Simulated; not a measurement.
## Zn$_{8}$Sn$_{8}$HO$_{24}$: course of a relaxation

The calculation used DFT PBE, scalar-relativistic, plane waves, PAW. (420 eV cutoff, 2×2×2 k-mesh, shifted by half a step, Gaussian smearing of 0.01 eV, no spin polarisation)

What was changed: H interstitial, charge -1, atoms relaxed at the host's cell.

In a supercell of 41 atoms the defect feels its periodic images.

Spin polarisation was left out.

Command:

```bash
dft run input.yaml --threads 4 --pin off --max-ram 10240MiB --backend cpu --events-out ev --progress --plain --runs-dir out
```

Input:

```yaml
crystal:
  lattice:
    - [-5.3422875505, -3.0843711554, 4.7366376364]
    - [5.3422875505, -3.0843711554, 4.7366376364]
    - [0.0, 6.1687423107, 4.7366376364]
  atoms:
    - { symbol: Zn, position: [0.2854830597, 0.285487596, 0.2850291253] }
    - { symbol: Zn, position: [0.7816643, 0.7839841273, 0.2812908326] }
    - { symbol: Zn, position: [0.7839465419, 0.2817674601, 0.7811683441] }
    - { symbol: Zn, position: [0.2817614895, 0.7816515867, 0.7834724294] }
    - { symbol: Zn, position: [0.7844091194, 0.7844107533, 0.78389933] }
    - { symbol: Zn, position: [0.2838033094, 0.2842855226, 0.7813356055] }
    - { symbol: Zn, position: [0.2842663498, 0.781864222, 0.2833200626] }
    - { symbol: Zn, position: [0.7818507679, 0.2837734601, 0.2837722955] }
    - { symbol: Sn, position: [0.0022645065, 0.0022527646, 0.0017718367] }
    - { symbol: Sn, position: [0.5036832825, 0.5016474832, 0.0003922403] }
    - { symbol: Sn, position: [0.5016364554, 0.0008887457, 0.5031923063] }
    - { symbol: Sn, position: [0.0008766382, 0.5036789425, 0.5011529736] }
    - { symbol: Sn, position: [0.5021489306, 0.5021551767, 0.5016463864] }
    - { symbol: Sn, position: [0.0003653978, 0.0013620468, 0.5021697277] }
    - { symbol: Sn, position: [0.0013409911, 0.5026707052, -0.0001283065] }
    - { symbol: Sn, position: [0.5026756678, 0.0003487746, 0.0008516415] }
    - { symbol: O, position: [0.4097484159, 0.7490305479, 0.5544420638] }
    - { symbol: O, position: [0.9080556331, 0.2507558526, 0.5486926658] }
    - { symbol: O, position: [0.9098477827, 0.7504829996, 0.0520563437] }
    - { symbol: O, position: [0.416544355, 0.2496368321, 0.0516083062] }
    - { symbol: O, position: [0.5549069343, 0.4097429241, 0.7485299248] }
    - { symbol: O, position: [0.0525279204, 0.9098445424, 0.7499932875] }
    - { symbol: O, position: [0.0520623224, 0.4164925467, 0.2491551732] }
    - { symbol: O, position: [0.5491828302, 0.9080664024, 0.2502585131] }
    - { symbol: O, position: [0.7490223817, 0.5549275338, 0.4092420356] }
    - { symbol: O, position: [0.2496470325, 0.052072791, 0.4159858744] }
    - { symbol: O, position: [0.2507491508, 0.5491534609, 0.9075553256] }
    - { symbol: O, position: [0.7504860434, 0.052538461, 0.9093559187] }
    - { symbol: O, position: [0.5510588111, 0.2495052997, 0.4095664916] }
    - { symbol: O, position: [0.0540362244, 0.7511746241, 0.4097216862] }
    - { symbol: O, position: [0.0489888193, 0.2514614854, 0.9008934285] }
    - { symbol: O, position: [0.5548453485, 0.7489832795, 0.9094506022] }
    - { symbol: O, position: [0.249500448, 0.410041505, 0.550533719] }
    - { symbol: O, position: [0.7489873541, 0.9099646736, 0.5543346641] }
    - { symbol: O, position: [0.7511749259, 0.4101861711, 0.0535309257] }
    - { symbol: O, position: [0.2514664798, 0.9013697463, 0.0484786883] }
    - { symbol: O, position: [0.4100435403, 0.551061419, 0.2490018514] }
    - { symbol: O, position: [0.9014248237, 0.0489858072, 0.2509584399] }
    - { symbol: O, position: [0.9099328588, 0.5548282732, 0.7484959965] }
    - { symbol: O, position: [0.4101883378, 0.0540396874, 0.7506851325] }
    - { symbol: H, position: [0.1580197516, 0.1580490999, 0.1569281107] }
  host:
    lattice:
      - [2.6711437752, 1.5421855777, 4.7366376364]
      - [-2.6711437752, 1.5421855777, 4.7366376364]
      - [0.0, -3.0843711554, 4.7366376364]
    atoms:
      - { symbol: Zn, position: [0.2833957696, 0.2833957696, 0.2833957696] }
      - { symbol: Zn, position: [0.7833957696, 0.7833957696, 0.7833957696] }
      - { symbol: Sn, position: [0.0018587151, 0.0018587151, 0.0018587151] }
      - { symbol: Sn, position: [0.5018587151, 0.5018587151, 0.5018587151] }
      - { symbol: O, position: [0.8933014643, 0.2133780822, 0.6066649687] }
      - { symbol: O, position: [0.6066649687, 0.8933014643, 0.2133780822] }
      - { symbol: O, position: [0.2133780822, 0.6066649687, 0.8933014643] }
      - { symbol: O, position: [0.1066649687, 0.7133780822, 0.3933014643] }
      - { symbol: O, position: [0.7133780822, 0.3933014643, 0.1066649687] }
      - { symbol: O, position: [0.3933014643, 0.1066649687, 0.7133780822] }
total_charge: -1
basis:
  ecutwfc: 420
  xc_grid: 2
kpoints:
  mp_grid: { grid: [2, 2, 2], shift: [0.5, 0.5, 0.5] }
hamiltonian:
  xc: pbe
scf:
  occupations: { method: gaussian, width: 0.01 }
output:
  forces: true
  stress: false
  eigenvalues: true
  charged_corrections:
    defect_position: [0.14583333, 0.14583333, 0.125]
    epsilon: [[14.5475, 0.0, 0.0], [0.0, 14.5475, 0.0], [0.0, 0.0, 26.5534]]
  write_density: true
  write_potential: true
  elf: true
  volumetric_format: npy
relax:
  adjacent_minimum: "off"
  f_tol: 0.025
  max_steps: 45
```

F is the free energy.

Steps:

```tsv
step	F − F(1) (eV)	largest force component (eV/Å)
1	0.0000	1.110
2	-0.2992	0.969
3	-0.3766	2.112
4	-0.6011	0.371
5	-0.6065	0.219
6	-0.6404	0.149
7	-0.6440	0.035
8	-0.6447	0.011
```

Relaxed structure:

```cif
data_structure
_symmetry_space_group_name_H-M 'P 1'
_symmetry_Int_Tables_number 1
_cell_length_a 7.7775
_cell_length_b 7.7775
_cell_length_c 7.7775
_cell_angle_alpha 86.769
_cell_angle_beta 86.769
_cell_angle_gamma 86.769
_cell_volume 468.29
loop_
_atom_site_label
_atom_site_type_symbol
_atom_site_fract_x
_atom_site_fract_y
_atom_site_fract_z
_atom_site_occupancy
Zn1 Zn 0.27467 0.27467 0.27416 1
Zn2 Zn 0.77781 0.78618 0.27373 1
Zn3 Zn 0.78618 0.27424 0.77730 1
Zn4 Zn 0.27423 0.77781 0.78567 1
Zn5 Zn 0.79505 0.79505 0.79454 1
Zn6 Zn 0.27926 0.28608 0.77892 1
Zn7 Zn 0.28608 0.77943 0.27875 1
Zn8 Zn 0.77943 0.27926 0.28558 1
Sn1 Sn 0.01562 0.01562 0.01511 1
Sn2 Sn 0.50696 0.49998 0.99968 1
Sn3 Sn 0.49998 0.00019 0.50646 1
Sn4 Sn 0.00019 0.50697 0.49947 1
Sn5 Sn 0.50128 0.50128 0.50077 1
Sn6 Sn 0.99684 0.00066 0.50329 1
Sn7 Sn 0.00066 0.50380 0.99633 1
Sn8 Sn 0.50380 0.99684 0.00015 1
O1 O 0.41030 0.74785 0.56219 1
O2 O 0.90519 0.25490 0.53970 1
O3 O 0.92039 0.75389 0.05300 1
O4 O 0.42034 0.24738 0.05271 1
O5 O 0.56269 0.41030 0.74735 1
O6 O 0.05351 0.92039 0.75338 1
O7 O 0.05322 0.42034 0.24687 1
O8 O 0.54021 0.90519 0.25439 1
O9 O 0.74785 0.56269 0.40979 1
O10 O 0.24738 0.05322 0.41983 1
O11 O 0.25490 0.54021 0.90468 1
O12 O 0.75389 0.05351 0.91988 1
O13 O 0.54988 0.24886 0.41219 1
O14 O 0.06020 0.75272 0.41173 1
O15 O 0.03583 0.26392 0.87825 1
O16 O 0.56843 0.74562 0.91549 1
O17 O 0.24886 0.41270 0.54937 1
O18 O 0.74562 0.91599 0.56792 1
O19 O 0.75272 0.41224 0.05969 1
O20 O 0.26392 0.87876 0.03532 1
O21 O 0.41270 0.54988 0.24835 1
O22 O 0.87876 0.03583 0.26341 1
O23 O 0.91600 0.56842 0.74512 1
O24 O 0.41224 0.06020 0.75221 1
H1 H 0.14155 0.14155 0.14105 1
```

The run converged. It took 3.7 min on 4 threads of Intel(R) Xeon(R) Platinum 8375C CPU @ 2.90GHz (Ice Lake), with other jobs on the host, peak memory 2.2 GiB.